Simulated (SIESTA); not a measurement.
The system is Si.

```
Si
1.0
     0.00000    2.72185    2.72185
     2.72185    0.00000    2.72185
     2.72185    2.72185    0.00000
Si
2
Direct
  0.50000 0.50000 0.50000
  0.75000 0.75000 0.75000
```

Base run:

| Item | Value |
| --- | --- |
| Program | SIESTA 5.4.2 |
| Functional | PBE |
| Potentials or basis | PseudoDojo 0.4 standard (PBE files) |
| Basis | SZ (energy shift 0.01 Ry) |
| Grid cutoff | 500 Ry |
| Energy shift | 0.01 Ry |
| k mesh | 8 × 8 × 8 |
| Occupations | fermi-dirac, width 0.05 eV |
| Spin | no spin polarisation |

Its results: band gap on the k mesh 1.96 eV, indirect (least direct gap 2.96 eV); pressure 9.3 GPa.

The run is repeated on the same cell with these changes: basis from SZ (energy shift 0.01 Ry) to TZP (energy shift 0.01 Ry). What comes out?

Band gap on the k mesh 0.59 eV, indirect (least direct gap 2.52 eV); pressure 2.0 GPa.

Caveats: the basis of atomic orbitals isn't converged, which shifts pressures, moduli and gaps; the basis has no polarisation orbitals (some runs).

A k mesh can miss the band edges.

Time and hardware: of two timed runs behind this (PBE band structure; inputs of 2 atoms), the shorter took 3.5 s of wall time and the longer 16 s, on one thread of Intel Xeon 6975P-C (Granite Rapids). The hosts were shared with other jobs.
